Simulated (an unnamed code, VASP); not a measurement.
Given: the input of a run of the unnamed code on MgSi.

Contents of input.yaml:

```yaml
crystal:
  lattice:
    - [2.908394, 0.0, 0.0]
    - [0.0, 2.908394, 0.0]
    - [0.0, 0.0, 4.103427]
  atoms:
    - { symbol: Si, position: [0.5, 0.5, 0.5] }
    - { symbol: Mg, position: [0.0, 0.0, 0.0] }
hamiltonian:
  xc: blyp
  pseudopotentials: { kind: paw }
kpoints:
  mp_grid: { grid: [9, 9, 7] }
scf:
  occupations: { method: fermi_dirac, width: 0.05 }
output:
  forces: true
  stress: true
  eigenvalues: true
relax:
  f_tol: 0.01
  max_steps: 40
  cell: { stress_tol: 0.05 }
```

Potentials or basis: unnamed-code PAW.

The run is started by

```console
$ dft run input.yaml --threads 2 --pin off --max-ram 5632MiB --backend cpu --events-out ev --progress --plain --runs-dir out
```

Task: Translate it to VASP 6.6.1. Potentials there: VASP PAW PBE potentials, release 64 (Si, Mg).

Result: As run (the cutoff follows the program's own potentials):

INCAR

```
PREC = Accurate
ENCUT = 600
EDIFF = 1E-6
ISMEAR = -1
SIGMA = 0.05
LREAL = False
LASPH = True
NELM = 60
ALGO = Fast
ISIF = 3
LWAVE = False
LCHARG = False
GGA = B5
ALDAX = 1.0
AGGAX = 1.0
AGGAC = 1.0
ALDAC = 0.0
IBRION = 2
NSW = 40
EDIFFG = -0.01
```

KPOINTS

```
regular mesh
0
Gamma
  9 9 7
```

File POSCAR:

```
MgSi
1.0
    2.9083940000      0.0000000000      0.0000000000
    0.0000000000      2.9083940000      0.0000000000
    0.0000000000      0.0000000000      4.1034270000
Si Mg
1 1
Direct
    0.5000000000      0.5000000000      0.5000000000
    0.0000000000      0.0000000000      0.0000000000
```

Potentials or basis: VASP PAW PBE potentials, release 64 (Si, Mg).

The run is started by

```sh
$ cat potpaw_PBE.64/Si/POTCAR potpaw_PBE.64/Mg/POTCAR > POTCAR
$ mpirun -np 1 vasp_std > vasp.out
```

Both were run:

|  | VASP | unnamed code | unnamed code less VASP |
| --- | --- | --- | --- |
| gap on the k mesh at the Fermi level, each at its own relaxed structure (eV) | none | none | - |
| relaxed volume (Å³/atom) | 18.54 | 18.54 | -0.001 |
| relaxed cell length with the largest relative difference (Å) | 3.940 | 3.940 | +0.0003 |
| energy change over the relaxation (meV/atom) | -40 | -40 | +0.4 |

A gap of «none» marks a metal or a gap that the smearing closes. The two sets of potentials don't hold the same shells in valence.

Caveats: the PAW data sets were made with another functional, which shifts forces and pressure a little (VASP); the plane-wave basis is chosen anew once the cell has moved, so the energies of steps on either side of that aren't comparable (unnamed code); the PAW data sets come from PBE, with cores solved anew for the run's functional, which leaves a small shift of forces and pressure (unnamed code).

How long it took:

|  | unnamed code | VASP |
| --- | --- | --- |
| wall time | 3.4 s | not given |
| run on | 2 threads | 1 core |
| processor | Arm Neoverse V2 | Intel Xeon 6975P-C (Granite Rapids) |
| launch command | `dft run input.yaml --threads 2 --pin off --max-ram 5632MiB --backend cpu --events-out ev --progress --plain --runs-dir out` | `mpirun -np 1 vasp_std > vasp.out` |

Each time is that of a single run on a shared host, so it is rough. The unnamed code's time covers its whole relaxation, of 5 steps. The unnamed code was a development build.
